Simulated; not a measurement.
# Ga2P3H3O9, one structure, two calculations

Cell: a structure deposited in the COD, ions relaxed with PBE at fixed cell.

Space group P6_3/m (No. 176); a = 7.9138, c = 7.2406 Å, γ = 120.00°.

```csv
site,Wyckoff,site symmetry,x,y,z
Ga,4f,3..,0.3333,0.6667,0.9515
H,6h,m..,0.1804,0.1487,0.2500
P,6h,m..,0.0478,0.6961,0.2500
O17,12i,1,0.1672,0.7422,0.0725
O29,6h,m..,0.8743,0.4809,0.2500
```

One atom of each set is listed.

First run. Computed with an electronic-structure code: DFT, PBE, plane waves and PAW, scalar-relativistic, 420 eV cutoff, Γ-centred 3×3×3 k-points, Fermi–Dirac smearing 0.02 eV.

| site | V_zz (10²¹ V/m²) | η |
| --- | --- | --- |
| Ga | 1.45 | 0.00 |
| H | 1.73 | 0.01 |
| P | -3.18 | 0.34 |
| O17 | 10.56 | 0.39 |
| O29 | 9.39 | 0.67 |

Second run. The same atoms and settings, except that the cutoff is 550 eV.

(1) What does the second run give?

## Answers

(1) 

```csv
site,V_zz,η,change of V_zz
Ga,1.44,0.00,-0.01
H,1.72,0.01,-0.01
P,-3.18,0.34,0.00
O17,10.58,0.39,+0.02
O29,9.40,0.67,+0.01
```

No V_zz moves by more than 0.03. In per cent, |V_zz| changes by 0 on Ga, -1 on H, 0 on P, 0 on O (all sites that start above 0.5).

The entry's hydrogen positions were far off; the other atoms hardly move on relaxation.

Run times: of two timed runs behind this (inputs of 34 atoms), the shorter needed 50 s of wall time and the longer 3.2 min, on one thread of Intel Xeon Platinum 8259CL (Skylake/Cascade Lake). Launch command: `dft run input.yaml --threads 1 --pin off --max-ram 3072MiB --backend cpu --events-out ev --progress --plain --runs-dir out`. The hosts were shared, and the program was a development build.
